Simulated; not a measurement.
## Trial inputs on CuAgO2

All trials start from this input:

```yaml
crystal:
  lattice:
    - [2.932155, 0.0, 0.0]
    - [1.222766, 3.713995, 0.0]
    - [1.429226, 0.839984, 4.16862]
  atoms:
    - { symbol: Cu, position: [0.5, 0.5, 0.5] }
    - { symbol: Ag, position: [0.0, 0.0, 0.0] }
    - { symbol: O, position: [0.169186, 0.337071, 0.283552] }
    - { symbol: O, position: [0.830814, 0.662929, 0.716448] }
basis:
  ecutwfc: 420
kpoints:
  mp_grid: { grid: [6, 4, 4] }
hamiltonian:
  xc: pbe
scf:
  occupations: { method: gaussian, width: 0.1 }
output:
  forces: true
  stress: true
  eigenvalues: true
```

Command:

```bash
dft run input.yaml --threads 1 --pin off --max-ram 1331MiB --backend cpu --events-out ev --progress --plain --runs-dir out
```

The run converges in 9 SCF iterations on 52 irreducible k-points: pressure 4.49 GPa, largest force 0.177 eV/Å. It ran for 5.1 s on 1 thread of Intel(R) Xeon(R) Platinum 8259CL CPU @ 2.50GHz (Skylake/Cascade Lake) (shared host), peak memory 0.41 GiB.

These settings were drawn at random to show what each does; none of the numbers is a converged property of the crystal. Each trial's input is given as a difference from the reference's; energies are extrapolated to zero smearing where there is one, and pressure is positive in compression. Charged cells sit in a uniform background, and their pressures hang on that convention.

Problem. Trial 1:

```diff
 basis:
-  ecutwfc: 420
+  ecutwfc: "31 Ry"
 kpoints:
-  mp_grid: { grid: [6, 4, 4] }
+  mp_grid: { grid: [2, 2, 1] }
 hamiltonian:
-  xc: pbe
+  xc: lda
+  hubbard:
+    sites: [{ species: Ag, l: d, u: 7.9, j: 0.47 }]
+    projectors: atomic
 scf:
+  mixing: { ndim: 1, preconditioner: local_kerker }
+  max_iter: 87
```

What does the program give?

Solution. The run converges in 47 SCF iterations on 4 irreducible k-points: pressure -5.99 GPa, largest force 1.764 eV/Å. It took 8.1 s. Under a U the state reached may not be the lowest.

Problem. Trial 2:

```diff
 crystal:
   atoms:
-    - { symbol: Cu, position: [0.5, 0.5, 0.5] }
+    - { symbol: Cu, position: [0.5, 0.5, 0.5], spin: -4.0 }
+total_charge: -0.5
 kpoints:
-  mp_grid: { grid: [6, 4, 4] }
+  mp_grid: { kspacing: 1.4 }
 scf:
-  occupations: { method: gaussian, width: 0.1 }
+  occupations: { method: methfessel_paxton, width: 0.0022 }
+  lower_state_search: "off"
+  eigensolver: { kind: davidson }
+  max_iter: 55
 output:
+  populations: true
+magnetization:
+  spin_polarized: true
```

How does this run end?

Solution. The run converges in 19 SCF iterations on 8 irreducible k-points: pressure 8.65 GPa (with the neutralising background of the charged cell), largest force 0.444 eV/Å, gap on the sampled k-points 0.57 eV, cell moment 0.00 μB. It took 5.7 s. It warns that the count of filled bands differs between k-points; that the starting moments were lost; that the state wasn't tested for a lower one.

Problem. Trial 3:

```diff
 hamiltonian:
-  xc: pbe
+  xc: lda
 output:
-  forces: true
-  stress: true
+  forces: false
+  stress: false
```

What happens?

Solution. The run converges in 9 SCF iterations on 52 irreducible k-points: no gap. It took 4.7 s.

Problem. Trial 4:

```diff
+total_charge: 1
 hamiltonian:
+  dispersion: d3bj
 scf:
+  convergence: { dr2_threshold: "1e-7 eV" }
```

What happens?

Solution. The run converges in 12 SCF iterations on 52 irreducible k-points: pressure -3.10 GPa (with the neutralising background of the charged cell), largest force 0.649 eV/Å, no gap. It took 8.1 s. It warns that the SCF threshold is loose for the stress.

Problem. Trial 5:

```diff
 scf:
+  n_extra_bands: 5
+  max_iter: 30
+  convergence: { dr2_threshold: "1e-10 eV" }
```

What does the program give?

Solution. The run converges in 12 SCF iterations on 52 irreducible k-points: the reference's energy to 0.01 meV per atom, pressure 4.49 GPa, largest force 0.177 eV/Å. It took 7.1 s.

Problem. Trial 6:

```diff
 scf:
-  occupations: { method: gaussian, width: 0.1 }
+  occupations: { method: fixed }
+  max_iter: 80
+  convergence: { dr2_threshold: "1e-10 eV" }
```

How does this run end?

Solution. The run converges in 10 SCF iterations on 52 irreducible k-points: energy 0.16 meV per atom above the reference, pressure 4.51 GPa, largest force 0.187 eV/Å, no gap. It took 7.4 s. It warns that bands overlap at the filling; that the bands looked metallic on the way.

Problem. Trial 7:

```diff
+total_charge: 0.25
 basis:
-  ecutwfc: 420
+  ecutwfc: "14 Ha"
 scf:
-  occupations: { method: gaussian, width: 0.1 }
+  occupations: { method: methfessel_paxton, width: 0.032 }
```

What does the program give?

Solution. The run converges in 7 SCF iterations on 52 irreducible k-points: pressure 3.30 GPa (with the neutralising background of the charged cell), largest force 0.333 eV/Å, no gap. It took 7 s. It warns that the cutoff lies under the recommended one, 420 eV for these potentials.

Problem. Trial 8:

```diff
 hamiltonian:
+  dispersion: d3bj
 scf:
+  convergence: { dr2_threshold: "1e-6 eV" }
```

How does this run end?

Solution. The run converges in 7 SCF iterations on 52 irreducible k-points: pressure 0.21 GPa, largest force 0.176 eV/Å. It took 5.9 s. It warns that the SCF threshold is loose for the forces; that the SCF threshold is loose for the stress.

Problem. Trial 9:

```diff
+total_charge: 2
-basis:
-  ecutwfc: 420
+basis: {}
 hamiltonian:
+  pseudopotentials: { kind: nc }
```

What happens?

Solution. The run converges in 14 SCF iterations on 52 irreducible k-points: at 1252 eV, the cutoff that these potentials take when none is typed, pressure -0.57 GPa (with the neutralising background of the charged cell), largest force 0.767 eV/Å, no gap. It took 25 s.